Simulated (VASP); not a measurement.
A run of VASP 6.6.1:

POSCAR

```
SnS                                     
1.0
    0.0000000000      2.8727635679      2.8727635679
    2.8727635679     -0.0000000000      2.8727635679
    2.8727635679      2.8727635679      0.0000000000
  Sn              S             
     1     1
Direct
     0.5000000000000000    0.5000000000000000    0.5000000000000000
     0.0000000000000000    0.0000000000000000    0.0000000000000000
```

The input INCAR.step1:

```
SYSTEM = SnS
ALGO = Normal
EDIFF = 1E-5
ENCUT = 520
GGA = PE
ISMEAR = 0
KPAR = 4
LASPH = .TRUE.
LCHARG = .FALSE.
LREAL = .FALSE.
LWAVE = .TRUE.
NELM = 80
PREC = Accurate
SIGMA = 0.03
```

File INCAR.step2:

```
SYSTEM = SnS
ALGO = Normal
EDIFF = 1E-6
EDIFFG = -0.01
ENCUT = 520
GGA = PE
HFSCREEN = 0.2
IBRION = 2
ISIF = 3
ISMEAR = 0
ISTART = 1
KPAR = 4
LASPH = .TRUE.
LCHARG = .FALSE.
LHFCALC = .TRUE.
LREAL = .FALSE.
LWAVE = .FALSE.
NELM = 80
NSW = 25
PREC = Accurate
PRECFOCK = Fast
SIGMA = 0.03
```

Contents of KPOINTS:

```
k-points
0
G
  6 6 6
  0 0 0
```

Potentials or basis: VASP PAW PBE potentials, release 64 (Sn_d, S).

Run with:

```console
$ cat potpaw_PBE.64/Sn_d/POTCAR potpaw_PBE.64/S/POTCAR > POTCAR
$ cp INCAR.step1 INCAR
$ mpirun -np 4 vasp_std > vasp.out
$ cp INCAR.step2 INCAR
$ mpirun -np 4 vasp_std > vasp.out
```

Hardware: 4 MPI ranks on Intel(R) Xeon(R) 6975P-C (Granite Rapids), with other jobs on the host.

Task: Estimate the wall time of this run.

Result: Run time: 14 min on 4 MPI ranks on Intel(R) Xeon(R) 6975P-C (Granite Rapids) (shared host), peak memory 0.27 GiB a rank. Counts: scf iterations 31, k points 16, ion steps 3.
